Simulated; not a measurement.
# TaAl3: stress in a strained cell

TaAl3 is deformed so: zz strain of +1 %. What stress and forces result, by LAPW, PAW and all-electron datasets made for the crystal?

Computed with an electronic-structure code (DFT LDA, scalar-relativistic, unless a step's input says otherwise).

## Step 1: The starting structure

The structure is tetragonal, space group I4/mmm (No. 139). The conventional cell has a = 3.841 Å, b = 3.841 Å, c = 8.540 Å, α = 90.00°, β = 90.00°, γ = 90.00°. Ta (site symmetry 4/mmm) is surrounded by 12 Al at 2.72 to 2.87 Å. Around Al (site symmetry 4/mmm) lie 4 Ta at 2.72 Å and 8 Al at 2.87 Å. Around Al (site symmetry -4m2) lie 8 Al at 2.72 to 2.87 Å and 4 Ta at 2.87 Å.

As a file:

```cif
data_structure
_symmetry_space_group_name_H-M 'I4/mmm'
_symmetry_Int_Tables_number 139
_cell_length_a 3.8412
_cell_length_b 3.8412
_cell_length_c 8.5402
_cell_angle_alpha 90.000
_cell_angle_beta 90.000
_cell_angle_gamma 90.000
_cell_volume 126.01
loop_
_atom_site_label
_atom_site_type_symbol
_atom_site_symmetry_multiplicity
_atom_site_Wyckoff_symbol
_atom_site_fract_x
_atom_site_fract_y
_atom_site_fract_z
_atom_site_occupancy
Ta1 Ta 2 b 0.50000 0.50000 0.00000 1
Al1 Al 2 a 0.00000 0.00000 0.00000 1
Al2 Al 4 d 0.00000 0.50000 0.25000 1
```

The file gives the conventional cell by its symmetry; the runs use the cell typed in the input.

Atoms are numbered in the order of the input: Ta1, Al2, Al3, Al4.

## Step 2: After the deformation

Space group I4/mmm before, I4/mmm after.

## Step 3: Full-potential LAPW

input.yaml reads:

```yaml
crystal:
  lattice:
    - [-1.9206, 1.9206, 4.312801]
    - [1.9206, -1.9206, 4.312801]
    - [1.9206, 1.9206, -4.312801]
  atoms:
    - { symbol: Ta, position: [0.5, 0.5, 0.0] }
    - { symbol: Al, position: [0.0, 0.0, 0.0] }
    - { symbol: Al, position: [0.75, 0.25, 0.5] }
    - { symbol: Al, position: [0.25, 0.75, 0.5] }
kpoints:
  mp_grid: { grid: [15, 15, 15] }
  band_path:
    path:
      - [0.0, 0.0, 0.0]
      - [0.0, 0.0, 0.5]
      - [0.25, 0.25, 0.25]
      - [0.0, 0.5, 0.0]
      - [0.0, 0.0, 0.0]
      - [0.5, 0.5, -0.5]
      - [0.2995786867, 0.7004213133, -0.2995786867]
      - [-0.2995786867, 0.2995786867, 0.2995786867]
      - [0.0, 0.0, 0.0]
    npoints: 5
scf:
  occupations: { method: fermi_dirac, width: 0.05 }
hamiltonian:
  xc: lda
  pseudopotentials: { kind: all_electron, lapw: { basis_error: 0.001 } }
output:
  forces: true
  stress: true
  eigenvalues: true
```

On the command line:

```
> dft run input.yaml --threads 1 --pin off --max-ram 4096MiB --backend cpu --events-out ev --progress --plain --runs-dir out
```

Standard output, cut to the lines that bear on the results:

```text
LAPW: plane waves up to 7.688 Å⁻¹, error target 1.0e-3 eV per atom; small_component_spin mean_spin; Al in spheres of 1.199 Å, 11 of its electrons in bands, Dirac shells []; Ta in spheres of 1.517 Å, 37 of its electrons in bands, Dirac shells []
[...]
Pseudopotentials: kind: all_electron
Pseudopotential: Ta, LAPW, valence charge 37, Koelling and Harmon's equation, gaussian nucleus
Pseudopotential: Al, LAPW, valence charge 11, Koelling and Harmon's equation, gaussian nucleus
Functional definition: SPW92
[...]
Crystal: 4 atoms, lattice volume = 63.635 Å³
Basis set: ecut = 225.2012043645354 eV, 495 PW (Γ), FFT grids on a1+a3, a2+a3, a3, exchange–correlation at level 2
Bands: 42, of which v1, the nominal top of the filled ones, is band 35 counted from 1 (34 counted from 0)
Symmetry: 16 space group operations
Space group: I4/mmm (ITA 139), of the structure as read, at distance tolerance 4.0e-5 Å
k-points: 288 of 3375
[...]
SCF iter   1: F=—  HF=-444070.074192 eV  |F-HF|=—  |Δ(HF+E_count)|=         —  Δρ=2.36e-2  dr2=3.55e-1  ethr=5.07e-4  ⟨swp⟩=2.2  Hψ=79356  notcnv=0
[...]
the basis was enlarged: its passes take 237.4 KiB over the memory plan, 1 of 1 planned eigensolver slots
[...]
SCF iter  10: F=-444069.822332 eV  HF=-444069.822332 eV  |F-HF|=4.48e-9  |Δ(HF+E_count)|=   1.89e-8  Δρ=2.70e-6  dr2=7.79e-9  ethr=1.80e-10  ⟨swp⟩=2.0  Hψ=34334  notcnv=0
[...]
NSCF: frozen V_eff on 41 k-points
SCF converged after 10 iterations
Free energy (F): -444069.822332 eV
[...]
E sigma→0 (E₀):  -444069.819350 eV
Entropy (-TS):   -0.005964 eV (-1.491 meV/atom)
Fermi energy:    14.625831 eV
[...]
--- Forces (eV/Å), atoms counted from 1 ---
  atom   1  Ta    -0.00000000     0.00000000     0.00000000
  atom   2  Al    -0.00000000     0.00000000    -0.00000000
  atom   3  Al     0.00000000     0.00000000     0.00000000
  atom   4  Al    -0.00000000     0.00000000     0.00000000
[...]
--- Stress (GPa, compression-positive) ---
       -5.397308       0.000000       0.000000
        0.000000      -5.397308       0.000000
        0.000000       0.000000      -7.318807
  P = ⅓ Tr σ = -6.0378 GPa (-60.378 kbar)
--- Band table (eV; the first three rows and the last of 288) ---
[...]
```

Wall time 4.9 min (1 thread of Intel Xeon at 2.50GHz (Skylake/Cascade Lake), shared host); peak memory 1.4 GiB.

In short: pressure -6.04 GPa; no gap.

## Step 4: PAW with frozen cores

input.yaml reads:

```yaml
crystal:
  lattice:
    - [-1.9206, 1.9206, 4.312801]
    - [1.9206, -1.9206, 4.312801]
    - [1.9206, 1.9206, -4.312801]
  atoms:
    - { symbol: Ta, position: [0.5, 0.5, 0.0] }
    - { symbol: Al, position: [0.0, 0.0, 0.0] }
    - { symbol: Al, position: [0.75, 0.25, 0.5] }
    - { symbol: Al, position: [0.25, 0.75, 0.5] }
kpoints:
  mp_grid: { grid: [15, 15, 15] }
scf:
  occupations: { method: fermi_dirac, width: 0.05 }
hamiltonian:
  xc: lda
  pseudopotentials: { kind: paw }
output:
  forces: true
  stress: true
  eigenvalues: true
  efg: { contact_densities: true }
  write_density: true
  write_potential: true
  elf: true
  volumetric_format: npy
```

On the command line:

```
> dft run input.yaml --threads 1 --pin off --max-ram 4096MiB --backend cpu --events-out ev --progress --plain --runs-dir out
```

Standard output, cut to the lines that bear on the results:

```text
Ta: output.efg is read without spin–orbit coupling, which moves field gradients at and beside such atoms by some per cent and up to a factor of two; PAW files take it under magnetization.noncollinear and magnetization.spin_orbit
[...]
Pseudopotentials: kind: paw
Pseudopotential: Ta, paw, valence charge 13, recommended cutoff 420 eV (normal)
Pseudopotential: Al, paw, valence charge 3, recommended cutoff 420 eV (normal)
[... 1 set-up line as earlier in the session ...]
[...]
Crystal: 4 atoms, lattice volume = 63.635 Å³
Basis set: ecut = 420 eV, 1299 PW (Γ)
Bands: 15, of which v1, the nominal top of the filled ones, is band 11 counted from 1 (10 counted from 0)
[... 2 set-up lines as earlier in the session ...]
k-points: 288 of 3375
[...]
       -0.000000      -0.000000      -7.240124
  P = ⅓ Tr σ = -5.9404 GPa (-59.404 kbar)
--- PAW observables at the nuclei: V_zz in 10²¹ V/m², potentials from the cell's mean, atoms counted from 1 ---
  atom   1  Ta V_zz =   -21.940051   η = 0.0000   by run symmetry: allowed
            electrostatic potential = -14491.057223 V   contact ρ = 8123631.862343 e/Å³
  atom   2  Al V_zz =    +4.356122   η = 0.0000   by run symmetry: allowed
            electrostatic potential = -1235.353766 V   contact ρ = 9987.166935 e/Å³
  atom   3  Al V_zz =    -0.831727   η = 0.0000   by run symmetry: allowed
            electrostatic potential = -1235.280057 V   contact ρ = 9984.068040 e/Å³
  atom   4  Al V_zz =    -0.831727   η = 0.0000   by run symmetry: allowed
            electrostatic potential = -1235.280057 V   contact ρ = 9984.068040 e/Å³
--- Band table (eV; the first three rows and the last of 288) ---
  k-point 0: bands = ["-56.2304", "-22.8359", "-22.8359", "-22.6627", "0.5828", "7.3187", "8.4099", "8.6011", "9.2447", "9.2447", "11.5732", "12.7662", "12.7662", "13.0470", "13.4369"]
[...]
```

Wall time 36 s (1 thread of Intel Xeon at 2.50GHz (Skylake/Cascade Lake), shared host); peak memory 0.58 GiB.

In short: pressure -5.94 GPa; no gap; Vzz Ta1 -21.94 (η = 0.00), Al2 4.36 (η = 0.00), Al3 -0.83 (η = 0.00) (10²¹ V/m²).

The fields are shown in the conventional cell of this run's space group, carried over from its grid by interpolation.

Density in a lattice plane of the grid's cell (edges 3.84 and 8.63 Å, at 0.000 of the third edge), which holds Ta and Al.

Values in e/Å³, 12 rows by 6 columns:
```
0.14 0.21 0.21 0.19 0.21 0.21
0.12 0.16 0.21 0.18 0.21 0.16
0.14 0.18 0.14 0.06 0.14 0.18
0.22 0.23 0.24 0.18 0.24 0.23
2.34 0.84 0.22 0.19 0.22 0.84
3.08 2.97 0.23 0.16 0.23 2.97
2.34 0.84 0.22 0.19 0.22 0.84
0.22 0.23 0.24 0.18 0.24 0.23
0.14 0.18 0.14 0.06 0.14 0.18
0.12 0.16 0.21 0.18 0.21 0.16
0.14 0.21 0.21 0.19 0.21 0.21
0.06 0.17 0.21 0.16 0.21 0.17
```
Columns run along the first of these edges and rows up along the second, over one cell in 6 and 12 even steps from the bottom left corner. Atoms in the plane (fractional): Ta at (0.00, 0.50), Al at (0.00, 0.00), Al at (0.50, 0.75), Al at (0.50, 0.25).

ELF in the same plane.

Values, 12 rows by 6 columns:
```
0.12 0.53 0.60 0.52 0.60 0.53
0.18 0.34 0.49 0.29 0.49 0.34
0.33 0.48 0.15 0.14 0.14 0.48
0.28 0.49 0.61 0.29 0.61 0.49
0.61 0.35 0.32 0.52 0.32 0.35
0.00 0.65 0.12 0.40 0.12 0.65
0.61 0.35 0.32 0.52 0.32 0.35
0.28 0.49 0.61 0.29 0.61 0.49
0.33 0.48 0.14 0.14 0.15 0.48
0.18 0.34 0.49 0.29 0.49 0.34
0.12 0.53 0.60 0.52 0.60 0.53
0.16 0.23 0.61 0.40 0.61 0.23
```
Columns run along the first of these edges and rows up along the second, over one cell in 6 and 12 even steps from the bottom left corner. Atoms in the plane (fractional): Ta at (0.00, 0.50), Al at (0.00, 0.00), Al at (0.50, 0.75), Al at (0.50, 0.25).

Both are smooth fields of the valence electrons: close to the nuclei they are not physical.

Maxima of ELF outside the ion cores: 0.68 beside Al, off the lines to its neighbours, 1.2 Å from Al; 0.66 on the Al–Al line, 1.0 Å from Al; 0.65 on the Al–Ta line, 1.0 Å from Al.

## Step 5: All-electron PAW on datasets made for the crystal

Changes to input.yaml since step 4:

```diff
@@ -16,3 +16,3 @@
   xc: lda
-  pseudopotentials: { kind: paw }
+  pseudopotentials: { kind: all_electron, datasets: crystal }
 output:
@@ -22,5 +22 @@
   efg: { contact_densities: true }
-  write_density: true
-  write_potential: true
-  elf: true
-  volumetric_format: npy
```

On the command line:

```
> dft run input.yaml --threads 1 --pin off --max-ram 4096MiB --backend cpu --events-out ev --progress --plain --runs-dir out
```

Standard output, cut to the lines that bear on the results:

```text
[...]
Ta: output.efg is read without spin–orbit coupling, which moves field gradients at and beside such atoms by some per cent and up to a factor of two; PAW files take it under magnetization.noncollinear and magnetization.spin_orbit
[...]
[... 1 set-up line as earlier in the session ...]
Pseudopotential: Ta, paw, valence charge 27, recommended cutoff 260 eV (normal), Koelling and Harmon's equation, gaussian nucleus
Pseudopotential: Al, paw, valence charge 11, recommended cutoff 260 eV (normal), Koelling and Harmon's equation, gaussian nucleus
[... 1 set-up line as earlier in the session ...]
[...]
Crystal: 4 atoms, lattice volume = 63.635 Å³
Basis set: ecut = 260 eV, 607 PW (Γ)
Bands: 28, of which v1, the nominal top of the filled ones, is band 23 counted from 1 (22 counted from 0)
[... 2 set-up lines as earlier in the session ...]
[...]
        0.000000      -5.400660       0.000000
        0.000000      -0.000000      -7.323765
  P = ⅓ Tr σ = -6.0417 GPa (-60.417 kbar)
  It holds what live shells' own plane waves past their cutoff add
--- PAW observables at the nuclei: V_zz in 10²¹ V/m², potentials from the cell's mean, atoms counted from 1 ---
  atom   1  Ta V_zz =   -21.644857   η = 0.0000   by run symmetry: allowed
            electrostatic potential = -14485.119057 V   contact ρ = 8119501.548349 e/Å³
  atom   2  Al V_zz =    +4.357457   η = 0.0000   by run symmetry: allowed
            electrostatic potential = -1232.097307 V   contact ρ = 9993.191996 e/Å³
  atom   3  Al V_zz =    -0.838490   η = 0.0000   by run symmetry: allowed
            electrostatic potential = -1232.092644 V   contact ρ = 9990.085586 e/Å³
  atom   4  Al V_zz =    -0.838490   η = 0.0000   by run symmetry: allowed
            electrostatic potential = -1232.092644 V   contact ρ = 9990.085586 e/Å³
--- Band table (eV; the first three rows and the last of 288) ---
[... band rows left out ...]
[...]
```

Wall time 6.6 min (1 thread of Intel Xeon at 2.50GHz (Skylake/Cascade Lake), shared host); peak memory 2.9 GiB.

Result: pressure -6.04 GPa; no gap; Vzz Ta1 -21.64 (η = 0.00), Al2 4.36 (η = 0.00), Al3 -0.84 (η = 0.00) (10²¹ V/m²).

## Step 6: Side by side

Stress (GPa, compression positive):

```csv
method,xx,yy,zz,yz,xz,xy
LAPW,-5.40,-5.40,-7.32,0.00,0.00,0.00
PAW,-5.29,-5.29,-7.24,0.00,0.00,0.00
crystal datasets,-5.40,-5.40,-7.32,0.00,0.00,0.00
```

```
          method  pressure (GPa)  Vzz Ta1 (10²¹ V/m²)  Vzz Al2 (10²¹ V/m²)  Vzz Al3 (10²¹ V/m²)  SCF cycles, by the record's count
            LAPW           -6.04                    –                    –                    –                                 10
             PAW           -5.94               -21.94                 4.36                -0.83                                  6
crystal datasets           -6.04               -21.64                 4.36                -0.84                                 12
```

## Step 7: Outcome

```
                                 quantity                                              value
                                 pressure  LAPW -6.04, PAW -5.94, crystal datasets -6.04 GPa
largest shear or deviatoric stress (LAPW)                                           1.28 GPa
```

The largest part of the stress beyond the pressure is 1.28 GPa in size, in the zz component; the atoms are carried along and not relaxed. No run of the undeformed cell stands beside it, so pressure and stress hold what the given cell had before the change, as far as its symmetry allows. PAW: stress within 0.11 GPa of LAPW. Crystal datasets: stress within 0.01 GPa of LAPW. Spin-orbit coupling is left out, though the cell holds Ta; in elements this heavy it can shift bands and gaps by tenths of an eV.
